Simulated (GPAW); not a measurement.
The system is Ge.

```
Ge
1.0
    -2.49590    2.65086    1.43695
     2.49590   -2.65086    1.43695
     2.49590    2.65086   -1.43695
Ge
2
Direct
  0.31406 0.06406 0.25000
  0.68594 0.93594 0.75000
```

This isn't the form of Ge at room conditions, which is diamond.

| Quantity | Value |
| --- | --- |
| Program | GPAW 26.7.0 |
| Task | relaxation of cell and atoms |
| Functional | revPBE |
| Dispersion | D4 |
| Potentials or basis | the program's PAW data sets (release 1.2.1) made for this functional |
| Cutoff | 600 eV |
| Basis | pw |
| k mesh | 8 × 8 × 8 |
| Occupations | fermi-dirac, width 0.05 eV |
| Spin | no spin polarisation |

At the start: pressure -3.0 GPa; volume 19.01 Å³/atom.

**Question.** How do energy, volume and symmetry change on relaxing?

**Answer.** Over 7 steps the energy falls by 8.6 meV/atom and the volume is 18.25 Å³/atom (-4.0 %); space group Imma (No. 74, to 0.05 Å).

Step by step:
```
step  energy change (eV)  largest force (eV/Å)  pressure (GPa)  volume (Å³)
   1              0.0000                0.0179           -3.01        38.03
   2             -0.0051                0.0185           -2.51        37.74
   3             -0.0164                0.0203            0.24        36.35
   4             -0.0165                0.0198            0.10        36.42
   5             -0.0169                0.0173           -0.12        36.52
   6             -0.0172                0.0141           -0.15        36.54
   7             -0.0172                0.0127           -0.06        36.50
```

Final structure:
```
CELL_PARAMETERS angstrom
-2.44370 2.60734 1.43210
2.44370 -2.60734 1.43210
2.44370 2.60734 -1.43210
ATOMIC_POSITIONS crystal
Ge 0.31597 0.06597 0.25000
Ge 0.68403 0.93403 0.75000
```

Caveat: the real-space grid changes only in steps as the cell moves; pairwise dispersion overbinds metals, which lowers pressure and volume.

Timing: the revPBE+D4 cell relaxation behind this (2 atoms in its input) took 3.7 min on one thread of Arm Neoverse V2. The host was shared with other jobs.
